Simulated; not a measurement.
A relaxation computed with an electronic-structure code, from input to last step.

```yaml
crystal:
  lattice:
    - [5.5001, 0.0, 0.0]
    - [0.0, 5.5001, 0.0]
    - [0.0, 0.0, 5.5001]
  atoms:
    - { symbol: Nb, position: [0.0, 0.0, 0.0] }
    - { symbol: Cu, position: [0.5, 0.0, 0.0] }
    - { symbol: Cu, position: [0.0, 0.5, 0.0] }
    - { symbol: Cu, position: [0.0, 0.0, 0.5] }
    - { symbol: S, position: [0.2426, 0.2426, 0.2426] }
    - { symbol: S, position: [0.2426, 0.7574, 0.7574] }
    - { symbol: S, position: [0.7574, 0.7574, 0.2426] }
    - { symbol: S, position: [0.7574, 0.2426, 0.7574] }
basis:
  ecutwfc: 420
kpoints:
  mp_grid: { grid: [6, 6, 6] }
hamiltonian:
  xc: pbe
scf:
  occupations: { method: gaussian, width: 0.02 }
output:
  forces: true
  stress: true
  eigenvalues: true
relax:
  adjacent_minimum: "off"
  f_tol: 0.01
  max_steps: 40
```

```bash
dft run input.yaml --threads 2 --pin off --max-ram 5120MiB --backend cpu --events-out ev --progress --plain --runs-dir out
```

These are results of DFT PBE, scalar-relativistic, plane waves, PAW, not measurements.

Of 3 frames 3 are shown, positions in Å and forces in eV/Å; the SCF threshold varies from step to step.

```xyz
8
Lattice="5.5001 0.0000 0.0000 0.0000 5.5001 0.0000 0.0000 0.0000 5.5001" Properties=species:S:1:pos:R:3:forces:R:3 pbc="T T T" step=1 free_energy_over_end_meV_per_atom=0.38
Nb    0.0000    0.0000    0.0000    0.0000    0.0000    0.0000
Cu    2.7500    0.0000    0.0000    0.0000    0.0000    0.0000
Cu    0.0000    2.7500    0.0000    0.0000    0.0000    0.0000
Cu    0.0000    0.0000    2.7500    0.0000    0.0000    0.0000
S     1.3343    1.3343    1.3343    0.0990    0.0990    0.0990
S     1.3343    4.1658    4.1658    0.0990   -0.0990   -0.0990
S     4.1658    4.1658    1.3343   -0.0990   -0.0990    0.0990
S     4.1658    1.3343    4.1658   -0.0990    0.0990   -0.0990
8
Lattice="5.5001 0.0000 0.0000 0.0000 5.5001 0.0000 0.0000 0.0000 5.5001" Properties=species:S:1:pos:R:3:forces:R:3 pbc="T T T" step=2 free_energy_over_end_meV_per_atom=0.00
Nb    0.0000    0.0000    0.0000    0.0000    0.0000    0.0000
Cu    2.7500    0.0000    0.0000    0.0000    0.0000    0.0000
Cu    0.0000    2.7500    0.0000    0.0000    0.0000    0.0000
Cu    0.0000    0.0000    2.7500    0.0000    0.0000    0.0000
S     1.3397    1.3397    1.3397   -0.0028   -0.0028   -0.0028
S     1.3397    4.1604    4.1604   -0.0028    0.0028    0.0028
S     4.1604    4.1604    1.3397    0.0028    0.0028   -0.0028
S     4.1604    1.3397    4.1604    0.0028   -0.0028    0.0028
8
Lattice="5.5001 0.0000 0.0000 0.0000 5.5001 0.0000 0.0000 0.0000 5.5001" Properties=species:S:1:pos:R:3:forces:R:3 pbc="T T T" step=3 free_energy_over_end_meV_per_atom=0.00
Nb    0.0000    0.0000    0.0000    0.0000    0.0000    0.0000
Cu    2.7500    0.0000    0.0000    0.0000    0.0000    0.0000
Cu    0.0000    2.7500    0.0000    0.0000    0.0000    0.0000
Cu    0.0000    0.0000    2.7500    0.0000    0.0000    0.0000
S     1.3397    1.3397    1.3397   -0.0029   -0.0029   -0.0029
S     1.3397    4.1604    4.1604   -0.0029    0.0029    0.0029
S     4.1604    4.1604    1.3397    0.0029    0.0029   -0.0029
S     4.1604    1.3397    4.1604    0.0029   -0.0029    0.0029
```

Time: 28 s on 2 threads of Arm Neoverse V1 (shared host), peak memory 0.45 GiB.